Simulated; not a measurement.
# SbPt: the effect of functional

Crystal: SbPt.

```
CELL_PARAMETERS angstrom
4.12000 0.00000 0.00000
-2.06000 3.56802 0.00000
0.00000 0.00000 5.47000
ATOMIC_POSITIONS crystal
Pt 0.00000 0.00000 0.50000
Pt 0.00000 0.00000 0.00000
Sb 0.66667 0.33333 0.75000
Sb 0.33333 0.66667 0.25000
```

Alike in all runs:

| Property | Result |
| --- | --- |
| Program | unnamed code |
| Task | band structure |
| Potentials or basis | all-electron LAPW, scalar-relativistic |
| Cutoff | 259 eV (chosen from the basis error) |
| Basis error allowed | 0.002 eV/atom |
| k mesh | 8 × 8 × 5 |
| Occupations | fermi-dirac, width 0.05 eV |
| Spin | no spin polarisation |

```tsv
functional	pressure (GPa)
PBEsol	3.6
LDA	0.8
r2SCAN	?
```

What does the run with functional r2SCAN give?

Pressure 5.8 GPa.

Cost: 3 timed runs behind this (inputs of 4 atoms) needed 55 to 60 s of wall time each, on 2 threads of AMD EPYC (Zen 3). The hosts were shared, and the program was a development build.
